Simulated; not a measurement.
CrWN2: equation of state with r2SCAN

Crystal: CrWN2.

```
W Cr N
1.0
     1.42846    0.82472    5.32955
    -1.42846    0.82472    5.32955
     0.00000   -1.64944    5.32955
W Cr N
1 1 2
Direct
  0.00161 0.00161 0.00161
  0.16791 0.16791 0.16791
  0.75263 0.75263 0.75263
  0.58305 0.58305 0.58305
```

The cell comes from a database or a generator and needn't be the stable form of this composition.

* Program: an electronic-structure code
* Task: equation of state
* Functional: r2SCAN
* Potentials or basis: built-in PAW
* Cutoff: 500 eV
* Density cutoff: 2000 eV
* k mesh: 11 × 11 × 11
* Occupations: fermi-dirac, width 0.05 eV
* Spin: collinear spin, ferromagnetic start
* Starting moments: [0.0, 3.0, 0.0, 0.0] μB

```json
{"Equilibrium volume": "9.59 Å³/atom", "Bulk modulus at fixed shape and positions": "306 GPa", "Pressure derivative of the bulk modulus": "5.3"}
```

Energy against volume, from the lowest point:
```
volume (Å³/atom)  energy (meV/atom)
           8.853              64.78
           9.041              34.49
           9.230              14.37
           9.418               3.22
           9.606               0.00
           9.795               3.81
           9.983              13.79
```

All runs of the series together: 7.5 min on 2 threads of AMD EPYC 7R43 64-Core Processor (Zen 3), with other jobs on the host.

Caveat: the magnetic or orbital state may not be the lowest; the cell was scaled at fixed shape and fractional positions, which overstates the stiffness of a crystal with free parameters, most of all of layers and chains; the PAW data sets were made with another functional, which shifts forces and pressure a little. The run has no spin-orbit coupling, so splittings on W are missing.
